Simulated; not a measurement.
**Two states of FeAgO2**

```
CELL_PARAMETERS angstrom
1.50414 0.86841 6.13383
-1.50414 0.86841 6.13383
0.00000 -3.47367 12.26766
ATOMIC_POSITIONS crystal
Ag 0.00000 0.00000 0.00000
Ag 0.00000 0.00000 0.50000
O 0.11120 0.11120 0.05560
O 0.11120 0.11120 0.55560
O 0.88880 0.88880 0.44440
O 0.88880 0.88880 0.94440
Fe 0.50000 0.50000 0.25000
Fe 0.50000 0.50000 0.75000
```

Method: PBE, with U = 4.72 eV and J = 0.8 eV on Fe d (atomic projectors); PAW, plane waves to 420 eV, 7×7×4 Γ-centred mesh, fermi-dirac occupations (width 0.1 eV), atoms fixed.

State A: O3 up, O4 up, O5 up, O6 up, Fe7 up, Fe8 up (collinear spin). State B: Fe7 down, Fe8 up (collinear spin).

Task: Compare the two self-consistent states.

Result: State B is lower by 11.2 meV an atom at zero smearing.

```json
{"state": "A", "free energy (meV/atom)": "11.1", "largest moment in a small sphere (μB)": "3.87", "net moment (μB/cell)": "10.00", "gap on mesh (eV)": "0.83", "pressure (GPa)": "13.3", "largest force (eV/Å)": "0.30"}
{"state": "B", "free energy (meV/atom)": "0.0", "largest moment in a small sphere (μB)": "3.84", "net moment (μB/cell)": "0.00", "gap on mesh (eV)": "1.04", "pressure (GPa)": "12.6", "largest force (eV/Å)": "0.11"}
```

Origin: a database entry at a rescaled volume. Caveats: atoms or cell far from equilibrium; gaps of Fe, Co and Ni magnets come out low on these datasets; an odd or shifted mesh can miss the band edges, so this level's true gap may be smaller.

Timing: of two timed runs behind this (inputs of 8 atoms), the shorter took 1.9 min of wall time and the longer 3.1 min, on one thread (processor not recorded). The program was a development build.
